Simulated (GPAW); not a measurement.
CdSe (Cadmoselite):

```
CELL_PARAMETERS angstrom
4.30000 0.00000 0.00000
-2.15000 3.72391 0.00000
0.00000 0.00000 7.02000
ATOMIC_POSITIONS crystal
Cd 0.66667 0.33333 0.50000
Cd 0.33333 0.66667 0.00000
Se 0.66667 0.33333 0.88500
Se 0.33333 0.66667 0.38500
```

| Item | Value |
| --- | --- |
| Program | GPAW 26.7.0 |
| Task | relaxation of cell and atoms |
| Functional | r4SCAN |
| Potentials or basis | GPAW PAW data sets (gpaw-data 1.2.1) |
| Cutoff | 600 eV |
| Basis | pw |
| k mesh | 5 × 5 × 3 |
| Occupations | fermi-dirac, width 0.05 eV |
| Spin | no spin polarisation |

At the start: pressure 0.9 GPa; volume 28.10 Å³/atom.

Where does the relaxation end?

Over 6 steps the energy falls by 6.1 meV/atom and the volume is 28.52 Å³/atom (+1.5 %); space group P6_3mc (No. 186, to 0.05 Å).

Step by step:
| step | energy change (eV) | largest force (eV/Å) | pressure (GPa) | volume (Å³) |
| --- | --- | --- | --- | --- |
| 1 | 0.0000 | 0.3009 | 0.93 | 112.41 |
| 2 | -0.0066 | 0.2575 | 0.80 | 112.61 |
| 3 | -0.0238 | 0.0383 | 0.18 | 113.79 |
| 4 | -0.0240 | 0.0146 | 0.19 | 113.76 |
| 5 | -0.0242 | 0.0182 | 0.16 | 113.81 |
| 6 | -0.0245 | 0.0268 | 0.05 | 114.06 |

Final structure:
```cif
data_structure
_symmetry_space_group_name_H-M 'P 1'
_symmetry_Int_Tables_number 1
_cell_length_a 4.3298
_cell_length_b 4.3298
_cell_length_c 7.0253
_cell_angle_alpha 90.000
_cell_angle_beta 90.000
_cell_angle_gamma 120.000
_cell_volume 114.06
loop_
_atom_site_label
_atom_site_type_symbol
_atom_site_fract_x
_atom_site_fract_y
_atom_site_fract_z
_atom_site_occupancy
Cd1 Cd 0.66667 0.33333 0.50379 1
Cd2 Cd 0.33333 0.66667 0.00379 1
Se1 Se 0.66667 0.33333 0.88137 1
Se2 Se 0.33333 0.66667 0.38137 1
```

Caveat: the real-space grid changes only in steps as the cell moves; the PAW data sets were made with another functional, which shifts forces and pressure a little.

The r4SCAN cell relaxation behind this (4 atoms in its input) took 6.7 min (wall time) on one thread of Intel Xeon Platinum 8488C (Sapphire Rapids). The host was shared with other jobs.
